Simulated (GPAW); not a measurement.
Runs of GPAW 26.7.0 on BaS. It takes space group Fm-3m (No. 225, cubic). Conventional cell: a = 6.388 Å, b = 6.388 Å, c = 6.388 Å, α = 90.00°, β = 90.00°, γ = 90.00°. Ba (site symmetry m-3m) has 6 S at 3.19 Å as nearest neighbours. Around S (site symmetry m-3m) lie 6 Ba at 3.19 Å. 

```csv
task,level,potentials or basis,cell,k mesh,cutoff (eV),smearing,optimizer,fmax,max steps,target pressure,convergence,gap on the mesh (eV),pressure (GPa),relaxed volume (Å³/atom)
relaxation of cell and atoms,PBEsol+D4,"PAW data sets generated in the run's folder for this functional, pw",relaxed to -1 GPa,7 × 7 × 7,600,fermi-dirac 0.05 eV,LBFGS,0.02 eV/Å,60,-1 GPa,density=1e-05 forces=0.0001,(b),-1.0,-
single point,PBE,"GPAW PAW data sets (gpaw-data 1.2.1), pw",as given,7 × 7 × 7,600,gaussian 0.022 eV,-,-,-,-,-,2.19,1.2,-
relaxation of cell and atoms,PBEsol+D3(BJ),"PAW data sets generated in the run's folder for this functional, pw",relaxed,7 × 7 × 7,600,fermi-dirac 0.05 eV,LBFGS,0.01 eV/Å,100,-,density=1e-05 forces=0.0001,1.97,0.0,30.94
relaxation of cell and atoms,PBE+D3(BJ),"GPAW PAW data sets (gpaw-data 1.2.1), pw",relaxed,7 × 7 × 7,600,fermi-dirac 0.05 eV,LBFGS,0.02 eV/Å,40,-,density=1e-05 forces=0.0001,(a),0.0,32.45
single point,PBE,"GPAW PAW data sets (gpaw-data 1.2.1), pw",as given,7 × 7 × 7,600,gaussian 0.019 eV,-,-,-,-,-,2.19,1.2,-
single point,PBE,"GPAW PAW data sets (gpaw-data 1.2.1), pw",as given,7 × 7 × 7,600,gaussian 0.027 eV,-,-,-,-,-,2.19,1.2,-
single point,PBE,"GPAW PAW data sets (gpaw-data 1.2.1), pw",as given,7 × 7 × 7,600,gaussian 0.016 eV,-,-,-,-,-,2.19,1.2,-
```

Alike in all rows: no spin polarisation.

Problem. Fill in the values left out.

Solution. (a) 2.18; (b) 2.05.

Caveats: spin-orbit coupling is left out, which moves the levels of the heavy elements; an odd mesh through Γ misses points on the zone boundary, where band edges often lie; the real-space grid changes only in steps as the cell moves (some runs).

A k mesh can miss the band edges, and the runs leave out spin-orbit coupling on Ba.

Wall time of the runs with 2 atoms in the input: PBE single point (4 runs), 15 s each; PBE+D3(BJ) cell relaxation, 39 s; PBEsol+D3(BJ) cell relaxation, 60 s; PBEsol+D4 cell relaxation, 79 s. They ran on one thread of Arm Neoverse V1. Each time covers all that its run computed. The hosts were shared, so the times are rough.
